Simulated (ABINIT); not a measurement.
BiO:

```
CELL_PARAMETERS angstrom
1.99990 1.15464 3.12233
-1.99990 1.15464 3.12233
0.00000 -2.30928 3.12233
ATOMIC_POSITIONS crystal
Bi 0.00727 0.00727 0.00727
O 0.26773 0.26773 0.26773
```

The cell comes from a database or a generator and needn't be the stable form of this composition.

Base run:

- Program: ABINIT 10.8.3 (patched build)
- Functional: PW91
- Potentials or basis: JTH PAW PBE v2.0
- Cutoff: 762 eV
- k mesh: 8 × 8 × 8
- Occupations: fermi-dirac, width 0.05 eV
- Spin: no spin polarisation

Its results: band gap on the k mesh none (metal or under the smearing width); pressure -0.5 GPa; largest force 0.014 eV/Å.

**Question.** The run is repeated on the same cell with these changes: functional from PW91 to SCAN. What comes out?

**Answer.** Band gap on the k mesh none (metal or under the smearing width); pressure -2.5 GPa; largest force 0.009 eV/Å.

Caveats: the PAW data sets were made with another functional, which shifts forces and pressure a little; spin-orbit coupling is left out, which moves the levels of the heavy elements; an odd number of electrons without spin polarisation forces a metal; a magnetic or distorted state may lie lower.

Wall times with 2 atoms in the input: PW91 single point, 1.8 min; SCAN single point, 6.7 min. They ran on one thread of Arm Neoverse V1. Launch command: `abinit run.abi > log 2>&1`. Each time covers all that its run computed. The hosts were shared with other jobs.
